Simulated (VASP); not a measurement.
Wanted: the native input for a VASP 6.6.1 run.

- Task: single point
- Functional: PBE
- Potentials or basis: VASP PAW PBE potentials, release 64 (Ca_sv, Ni, H)
- Cutoff: 520 eV
- k mesh: 10 × 10 × 10
- Occupations: gaussian, width 0.1 eV
- Spin: no spin polarisation
- Dipole correction: no
- Further INCAR settings: ALGO = Normal; EDIFF = 1e-06; NBANDS = 20

The structure of CaNiH3 lies in POSCAR:

```
CaNiH3
1.0
    3.5263646145      0.0000000000      0.0000000000
    0.0000000000      3.5263646145      0.0000000000
    0.0000000000      0.0000000000      3.5263646145
Ca Ni H
1 1 3
Direct
    0.5000000000      0.5000000000      0.5000000000
    0.0000000000      0.0000000000      0.0000000000
    0.5000000000      0.0000000000      0.0000000000
    0.0000000000      0.5000000000      0.0000000000
    0.0000000000      0.0000000000      0.5000000000
```

The cell comes from a database or a generator and needn't be the stable form of this composition.

These files were run (other wordings do the same):

INCAR

```
PREC = Accurate
ENCUT = 520
EDIFF = 1E-6
ISMEAR = 0
SIGMA = 0.1
LREAL = F
LASPH = T
NELM = 100
ALGO = Normal
ISIF = 2
LWAVE = F
LCHARG = T
GGA = PE
LELF = T
LVHAR = T
NBANDS = 20
```

KPOINTS

```
Automatic mesh
0
Gamma
  10 10 10
```

Potentials or basis: VASP PAW PBE potentials, release 64 (Ca_sv, Ni, H).

The run is started by

```sh
$ cat potpaw_PBE.64/Ca_sv/POTCAR potpaw_PBE.64/Ni/POTCAR potpaw_PBE.64/H/POTCAR > POTCAR
$ mpirun -np 1 vasp_std > vasp.out
```

It gave:

| Quantity | Value |
| --- | --- |
| Pressure | 0.1 GPa |
| Band gap on the k mesh | none (metal or under the smearing width) |

Wall time 51 s on 1 thread of AMD EPYC 7R43 64-Core Processor (Zen 3) (shared host), peak memory 0.17 GiB.
